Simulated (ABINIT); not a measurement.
ZrS:

```xyz
2
Lattice="0.0000 2.6250 2.6250 2.6250 0.0000 2.6250 2.6250 2.6250 0.0000" Properties=species:S:1:pos:R:3 pbc="T T T"
Zr    0.0000    0.0000    0.0000
S     2.6250    2.6250    2.6250
```

Base run:

```yaml
Program: ABINIT 10.8.3 (patched build)
Functional: BLYP
Potentials_or_basis: JTH PAW PBE v2.0
Cutoff: 544 eV
k_mesh: 9 × 9 × 9
Occupations: fermi-dirac, width 0.05 eV
Spin: no spin polarisation
```

Its results: band gap on the k mesh none (metal or under the smearing width); pressure 5.3 GPa.

Problem. The run is repeated on the same cell with these changes: functional from BLYP to PBEsol. What comes out?

Solution. Band gap on the k mesh none (metal or under the smearing width); pressure -6.7 GPa.

PBEsol binds more tightly than BLYP, so the same cell stands under less pressure.

Caveats: the PAW data sets were made with another functional, which shifts forces and pressure a little.

Wall time of the runs with 2 atoms in the input: PBEsol band structure, 39 s on one thread of Arm Neoverse V2; BLYP band structure, 63 s on one thread of Arm Neoverse V1. Each time covers all that its run computed. The hosts were shared, so the times are rough.
